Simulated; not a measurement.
The system is SnS.

```xyz
2
Lattice="0.0000 2.9000 2.9000 2.9000 0.0000 2.9000 2.9000 2.9000 0.0000" Properties=species:S:1:pos:R:3 pbc="T T T"
Sn    2.9000    2.9000    2.9000
S     0.0000    0.0000    0.0000
```

Measurements of this composition are mostly on another form, of space group No. 62.

- Program: an electronic-structure code
- Task: relaxation of cell and atoms
- Functional: RPBE
- Dispersion: D4
- Potentials or basis: built-in PAW
- Cutoff: 420 eV (not typed: the program's choice for these potentials)
- k mesh: 8 × 8 × 8
- Occupations: fermi-dirac, width 0.05 eV
- Spin: no spin polarisation

At the start: volume 24.39 Å³/atom.

**Question.** How do energy, volume and symmetry change on relaxing?

**Answer.** It ends after 4 steps and the volume is 23.80 Å³/atom (-2.4 %); space group Fm-3m (No. 225, to 0.05 Å).

The path:
```csv
step,energy change (eV),largest force (eV/Å),volume (Å³)
1,0.0000,0.0000,48.78
2,-0.0045,0.0000,47.05
3,-0.0054,0.0000,47.61
4,-0.0052,0.0000,47.61
```

Final structure:
```
Sn S
1.0
     0.00000    2.87661    2.87661
     2.87661    0.00000    2.87661
     2.87661    2.87661    0.00000
Sn S
1 1
Direct
  0.50000 0.50000 0.50000
  0.00000 0.00000 0.00000
```

Caveat: the plane-wave basis is chosen anew once the cell has moved, so the energies of steps on either side of that aren't comparable; the PAW data sets come from PBE, with cores solved anew for the run's functional, which leaves a small shift of forces and pressure.

The RPBE+D4 cell relaxation behind this (2 atoms in its input) took 1.9 s on 2 threads of Intel Xeon 6975P-C (Granite Rapids), with a peak memory of 0.37 GiB. Command: `dft run input.yaml --threads 2 --pin off --max-ram 5632MiB --backend cpu --events-out ev --progress --plain --runs-dir out`. The host was shared with other jobs. The program was a development build.
